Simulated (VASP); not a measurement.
# SnS (F-43m) in VASP: further runs, part 2 of 2

VASP 6.6.1. Earlier steps stand in the parts before.

**3. Single point, PBE0**

Contents of POSCAR:

```
SnS
1.0
    0.0000000000      3.2651420000      3.2651420000
    3.2651420000      0.0000000000      3.2651420000
    3.2651420000      3.2651420000      0.0000000000
Sn S
1 1
Direct
    0.0000000000      0.0000000000      0.0000000000
    0.2500000000      0.2500000000      0.2500000000
```

Contents of INCAR.step1:

```
SYSTEM = SnS
PREC     = Accurate       ! precision mode
ENCUT    = 280            ! plane-wave cutoff, eV
EDIFF    = 1E-5           ! SCF threshold, eV
ISMEAR   = 0              ! smearing method
SIGMA    = 0.01           ! smearing width, eV
LREAL    = .FALSE.        ! projectors in reciprocal space
LASPH    = .TRUE.         ! aspherical terms in the spheres
NELM     = 100            ! most SCF steps
ALGO     = Normal         ! electronic algorithm
ISIF     = 2              ! what is computed and relaxed
LWAVE    = .TRUE.         ! write WAVECAR
NKRED    = 1            
NBANDS   = 18             ! bands
GGA      = PE             ! functional
```

Contents of INCAR.step2:

```
SYSTEM = SnS
PREC     = Accurate       ! precision mode
ENCUT    = 280            ! plane-wave cutoff, eV
EDIFF    = 1E-6           ! SCF threshold, eV
ISMEAR   = 0              ! smearing method
SIGMA    = 0.01           ! smearing width, eV
LREAL    = .FALSE.        ! projectors in reciprocal space
LASPH    = .TRUE.         ! aspherical terms in the spheres
NELM     = 100            ! most SCF steps
ALGO     = Normal         ! electronic algorithm
ISIF     = 2              ! what is computed and relaxed
LWAVE    = .FALSE.        ! write WAVECAR
LCHARG   = .FALSE.        ! write CHGCAR
GGA      = PE             ! functional
LHFCALC  = .TRUE.         ! exact exchange
AEXX     = 0.25           ! exact-exchange fraction
PRECFOCK = Fast         
NKRED    = 1            
NBANDS   = 18             ! bands
ISTART   = 1
```

Contents of KPOINTS:

```
regular mesh
0
G
  2 2 2
  0 0 0
```

Potentials or basis: VASP PAW PBE potentials, release 64 (Sn_d, S).

Command:

```bash
$ cat potpaw_PBE.64/Sn_d/POTCAR potpaw_PBE.64/S/POTCAR > POTCAR
$ cp INCAR.step1 INCAR
$ mpirun -np 1 vasp_std > vasp.out
$ cp INCAR.step2 INCAR
$ mpirun -np 1 vasp_std > vasp.out
```

Hardware: 1 thread of Intel Xeon 6975P-C (Granite Rapids), shared host.

These settings aren't checked as converged: the numbers below hold their error.

What came out:

```
Free energy            : -11.4955 eV
Band gap on the k mesh : 2.17 eV, direct
```

Caveat: the k mesh is coarse (spacing up to 0.83 Å⁻¹), so the values aren't converged, least of all with exact exchange; the cutoff is under 1.25 times the usual one of these potentials, so pressure, stress and relaxed cells hold a basis-set (Pulay) error; the PAW data sets were made with another functional, which shifts forces and pressure a little; spin-orbit coupling is left out, which moves the levels of the heavy elements.

**4. Single point, PBE0**

POSCAR is that of step 3.

INCAR.step1, as its differences from that of step 3:

```diff
@@ -2,3 +2,3 @@
 PREC     = Accurate       ! precision mode
-ENCUT    = 280            ! plane-wave cutoff, eV
+ENCUT    = 340            ! plane-wave cutoff, eV
 EDIFF    = 1E-5           ! SCF threshold, eV
```

INCAR.step2, as its differences from that of step 3:

```diff
@@ -2,3 +2,3 @@
 PREC     = Accurate       ! precision mode
-ENCUT    = 280            ! plane-wave cutoff, eV
+ENCUT    = 340            ! plane-wave cutoff, eV
 EDIFF    = 1E-6           ! SCF threshold, eV
```

KPOINTS is that of step 3.

Command:

```bash
$ cat potpaw_PBE.64/Sn_d/POTCAR potpaw_PBE.64/S/POTCAR > POTCAR
$ cp INCAR.step1 INCAR
$ mpirun -np 1 vasp_std > vasp.out
$ cp INCAR.step2 INCAR
$ mpirun -np 1 vasp_std > vasp.out
```

The run converged, but some of its settings lie outside the range that counts as converged, so its numbers aren't taken as properties of the crystal.

Results:

```yaml
Free_energy: -11.5000 eV
Pressure: -3.4 GPa
Band_gap_on_the_k_mesh: 2.17 eV, direct
```

Caveat: the k mesh is coarse (spacing up to 0.83 Å⁻¹), so the values aren't converged, least of all with exact exchange; the PAW data sets were made with another functional, which shifts forces and pressure a little; spin-orbit coupling is left out, which moves the levels of the heavy elements.

**5. Single point, PBE0**

POSCAR is that of step 4.

INCAR.step1, as its differences from that of step 4:

```diff
@@ -2,3 +2,3 @@
 PREC     = Accurate       ! precision mode
-ENCUT    = 340            ! plane-wave cutoff, eV
+ENCUT    = 460            ! plane-wave cutoff, eV
 EDIFF    = 1E-5           ! SCF threshold, eV
```

INCAR.step2, as its differences from that of step 4:

```diff
@@ -2,3 +2,3 @@
 PREC     = Accurate       ! precision mode
-ENCUT    = 340            ! plane-wave cutoff, eV
+ENCUT    = 460            ! plane-wave cutoff, eV
 EDIFF    = 1E-6           ! SCF threshold, eV
```

KPOINTS is that of step 4.

Potentials or basis: VASP PAW PBE potentials, release 64 (Sn_d, S).

Command:

```bash
$ cat potpaw_PBE.64/Sn_d/POTCAR potpaw_PBE.64/S/POTCAR > POTCAR
$ cp INCAR.step1 INCAR
$ mpirun -np 1 vasp_std > vasp.out
$ cp INCAR.step2 INCAR
$ mpirun -np 1 vasp_std > vasp.out
```

OUTCAR:

```text
SYSTEM = SnS
   PREC = Accurate
   ENCUT = 460
   EDIFF = 1E-6
   ISMEAR = 0
   LREAL = .FALSE.
   LASPH = .TRUE.
   NELM = 100
   ISIF = 2
   GGA = PE
   LHFCALC = .TRUE.
   AEXX = 0.25
   PRECFOCK = Fast
   NKRED = 1
   ISTART = 1

 Found      3 irreducible k-points:

 Following reciprocal coordinates:
            Coordinates               Weight
  0.000000  0.000000  0.000000      1.000000
  0.500000  0.000000  0.000000      4.000000
[... 143 lines left out ...]
     17      13.9956      0.00000
     18      14.0839      0.00000

------------------------ aborting loop because EDIFF is reached ----------------------------------------

  FORCE on cell =-STRESS in cart. coord.  units (eV):
  Direction    XX          YY          ZZ          XY          YZ          ZX
  --------------------------------------------------------------------------------------
  -------------------------------------------------------------------------------------
  Total       -1.3989900     -1.3989900     -1.3989900      0.0000000      0.0000000      0.0000000
  in kB      -32.1950404    -32.1950404    -32.1950404      0.0000000      0.0000000      0.0000000
  external PRESSURE =     -32.1950404 kB  Pullay stress =       0.0000000 kB

 VOLUME and BASIS-vectors are now :
 -----------------------------------------------------------------------------
  energy-cutoff  :      460.00
  volume of cell :       69.62
      direct lattice vectors                 reciprocal lattice vectors
     0.000000000  3.265142000  3.265142000    -0.153132697  0.153132697  0.153132697
     3.265142000  0.000000000  3.265142000     0.153132697 -0.153132697  0.153132697
     3.265142000  3.265142000  0.000000000     0.153132697  0.153132697 -0.153132697

 POSITION                                       TOTAL-FORCE (eV/Angst)
 -----------------------------------------------------------------------------------
      0.00000      0.00000      0.00000         0.000000      0.000000      0.000000
      1.63257      1.63257      1.63257        -0.000000     -0.000000     -0.000000
 -----------------------------------------------------------------------------------
    total drift:                                0.000003     -0.000008     -0.000016

  FREE ENERGIE OF THE ION-ELECTRON SYSTEM (eV)
  ---------------------------------------------------
  free  energy   TOTEN  =       -11.5037519586 eV

  energy  without entropy=      -11.5037519586  energy(sigma->0) =      -11.50375196
```

OUTCAR.step1:

```text
SYSTEM = SnS
   PREC = Accurate
   ENCUT = 460
   EDIFF = 1E-5
   ISMEAR = 0
   LREAL = .FALSE.
   LASPH = .TRUE.
[... 170 lines left out ...]
      0.00000      0.00000      0.00000         0.000000     -0.000000     -0.000000
      1.63257      1.63257      1.63257        -0.000000      0.000000      0.000000
 -----------------------------------------------------------------------------------
    total drift:                               -0.000000     -0.000000     -0.000000

  FREE ENERGIE OF THE ION-ELECTRON SYSTEM (eV)
  ---------------------------------------------------
  free  energy   TOTEN  =        -8.5910915053 eV

  energy  without entropy=       -8.5910915053  energy(sigma->0) =       -8.59109151
```

The run converged, but some of its settings lie outside the range that counts as converged, so its numbers aren't taken as properties of the crystal.

Results:

| Property | Result |
| --- | --- |
| Free energy | -11.5038 eV |
| Pressure | -3.2 GPa |
| Band gap on the k mesh | 2.17 eV, direct |

Caveat: the k mesh is coarse (spacing up to 0.83 Å⁻¹), so the values aren't converged, least of all with exact exchange; the PAW data sets were made with another functional, which shifts forces and pressure a little; spin-orbit coupling is left out, which moves the levels of the heavy elements.

**6. Single point, PBE0**

POSCAR is that of step 5.

INCAR.step1, as its differences from that of step 5:

```diff
@@ -2,3 +2,3 @@
 PREC     = Accurate       ! precision mode
-ENCUT    = 460            ! plane-wave cutoff, eV
+ENCUT    = 400            ! plane-wave cutoff, eV
 EDIFF    = 1E-5           ! SCF threshold, eV
```

INCAR.step2, as its differences from that of step 5:

```diff
@@ -2,3 +2,3 @@
 PREC     = Accurate       ! precision mode
-ENCUT    = 460            ! plane-wave cutoff, eV
+ENCUT    = 400            ! plane-wave cutoff, eV
 EDIFF    = 1E-6           ! SCF threshold, eV
```

Contents of KPOINTS:

```
regular mesh
0
G
  3 3 3
  0 0 0
```

Potentials or basis: VASP PAW PBE potentials, release 64 (Sn_d, S).

Command:

```bash
$ cat potpaw_PBE.64/Sn_d/POTCAR potpaw_PBE.64/S/POTCAR > POTCAR
$ cp INCAR.step1 INCAR
$ mpirun -np 1 vasp_std > vasp.out
$ cp INCAR.step2 INCAR
$ mpirun -np 1 vasp_std > vasp.out
```

These settings aren't checked as converged: the numbers below hold their error.

Results:

```yaml
Free_energy: -11.0262 eV
Pressure: -1.6 GPa
Band_gap_on_the_k_mesh: 2.10 eV, indirect (least direct gap 2.38 eV)
```

Caveat: the k mesh is coarse (spacing up to 0.56 Å⁻¹), so the values aren't converged, least of all with exact exchange; the PAW data sets were made with another functional, which shifts forces and pressure a little; spin-orbit coupling is left out, which moves the levels of the heavy elements; an odd mesh through Γ misses points on the zone boundary, where band edges often lie.
